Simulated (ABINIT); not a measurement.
CuPd (Skaergaardite):

```
Pd Cu
1.0
     2.98800    0.00000    0.00000
     0.00000    2.98800    0.00000
     0.00000    0.00000    2.98800
Pd Cu
1 1
Direct
  0.50000 0.50000 0.50000
  0.00000 0.00000 0.00000
```

```yaml
Program: ABINIT 10.8.3 (patched build)
Task: relaxation of cell and atoms
Functional: PBEsol
Potentials_or_basis: PseudoDojo NC SR PBEsol v0.4.1 standard
Cutoff: 1252 eV
k_mesh: 7 × 7 × 7
Occupations: fermi-dirac, width 0.05 eV
Spin: no spin polarisation
```

At the start: pressure -4.8 GPa; volume 13.34 Å³/atom.

Question: Where does the relaxation end?

Answer: Over 4 steps the energy falls by 5.8 meV/atom and the volume is 12.96 Å³/atom (-2.8 %); space group Pm-3m (No. 221, to 0.05 Å).

The path:
```
step  energy change (eV)  largest force (eV/Å)  pressure (GPa)  volume (Å³)
   1              0.0000                0.0000           -4.82        26.68
   2             -0.0089                0.0000           -2.42        26.29
   3             -0.0116                0.0000            0.15        25.91
   4             -0.0116                0.0000            0.00        25.93
```

Final structure:
```
Pd Cu
1.0
     2.95973    0.00000    0.00000
     0.00000    2.95973    0.00000
     0.00000    0.00000    2.95973
Pd Cu
1 1
Cartesian
  1.4799 1.4799 1.4799
  0.0000 0.0000 0.0000
```

Cost: the PBEsol cell relaxation behind this (2 atoms in its input) needed 70 s of wall time on 4 MPI ranks of Intel Xeon Platinum 8259CL (Skylake/Cascade Lake). Command: `mpirun --bind-to none -np 4 abinit run.abi > log 2>&1`. The host was shared with other jobs, which can slow a run.
